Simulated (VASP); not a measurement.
# Find the fault: SiC, infrared activities and static dielectric tensor

SiC, F-43m (no. 216), 2 atoms in the cell. PBEsol, infrared activities and static dielectric tensor; PAW potentials Si, C (PBE set).

The run ends normally, but its results are wrong: ion-clamped dielectric constant, mean 21.65 in place of 7.11; static dielectric constant, mean 25.3 in place of 10.45; optical frequencies off by up to 41.2 cm⁻¹.

The input:

INCAR:
```
PREC     = Accurate       # precision mode
ENCUT    = 520            # plane-wave cutoff, eV
EDIFF    = 1E-8           # SCF threshold, eV
ISMEAR   = -1             # smearing method
SIGMA    = 1.0            # smearing width, eV
LREAL    = False          # projectors in reciprocal space
LASPH    = True           # aspherical terms in the spheres
ALGO     = Normal         # electronic algorithm
NELM     = 120            # most SCF steps
LWAVE    = False          # write WAVECAR
LCHARG   = False          # write CHGCAR
GGA      = PS             # functional
IBRION   = 8              # ionic algorithm
NSW      = 1              # ionic steps
LEPSILON = True           # dielectric tensor by DFPT
KPAR     = 2             
```

KPOINTS:
```
Automatic mesh
0
Gamma
  10 10 10
  0 0 0
```

POSCAR:
```
SiC
1.0
    0.0000000000      2.1790000000      2.1790000000
    2.1790000000      0.0000000000      2.1790000000
    2.1790000000      2.1790000000      0.0000000000
Si C
1 1
Direct
    0.0000000000      0.0000000000      0.0000000000
    0.7500000000      0.7500000000      0.7500000000
```

Commands:
```
cat potpaw_PBE.64/Si/POTCAR potpaw_PBE.64/C/POTCAR > POTCAR
mpirun -np 2 vasp_std > vasp.out
```

## Answer

Cause: wide smearing on an insulator.

Changes that mend it:
```
- ISMEAR = -1
- SIGMA = 1.0
+ ISMEAR = 0
+ SIGMA = 0.02
```

The working inputs serve as the yardstick here. Their own meshes and cutoffs needn't be converged.

Run times: 3 timed runs behind this (inputs of 2 atoms) needed 78 s to 33 min of wall time each, on 2 MPI ranks of AMD EPYC 7R13 (Zen 3). Of these: PBEsol relaxation, 33 min. The hosts were shared with other jobs.
